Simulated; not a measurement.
Structures of Rb2PtCl6: which is lowest?

Plane-wave DFT with scalar-relativistic PAW potentials, cutoff 420 eV, Γ-centred meshes chosen by cell and gap, Gaussian smearing with energies taken to zero width. Every cell was relaxed (cell and atoms) in a run of its own, within the symmetry of its start. Functional: PBEsol.

Relaxed structures (starts from databases or built by putting these elements on another compound's sites):
A. P-3m1, 9 atoms in the computed cell, a = 6.894 Å, c = 6.288 Å; sites (symmetry × multiplicity) Rb 3m. × 2, Pt -3m. × 1, Cl .m. × 6; start: built
B. Fm-3m, 9 atoms in the computed cell, a = 9.893 Å; sites (symmetry × multiplicity) Rb -43m × 8, Pt m-3m × 4, Cl 4m.m × 24; start: database

Rank them by energy. Could pressure change the order?

| structure | group | E − E(lowest) (meV/atom) | V (Å³/atom) | gap on mesh (eV) |
| --- | --- | --- | --- | --- |
| B | Fm-3m | 0.0 | 26.89 | 1.79 |
| A | P-3m1 | 41 | 28.76 | 1.88 |

B is lowest, 41 meV/atom under A. The lowest is also the densest of these, so pressure wouldn't bring one of the others in at first order. Other structures may lie lower than all of these, and vibrations aren't counted.

Spin-orbit coupling is left out, which matters for the bands of heavy elements.

Run times: of two timed runs behind this (PBEsol cell relaxation; inputs of 9 atoms), the shorter needed 35 s of wall time and the longer 40 s, on one thread of Arm Neoverse V1. Launch command: `dft run input.yaml --threads 1 --pin off --max-ram 2560MiB --backend cpu --events-out ev --progress --plain --runs-dir out`. The hosts were shared with other jobs. The program was a development build.
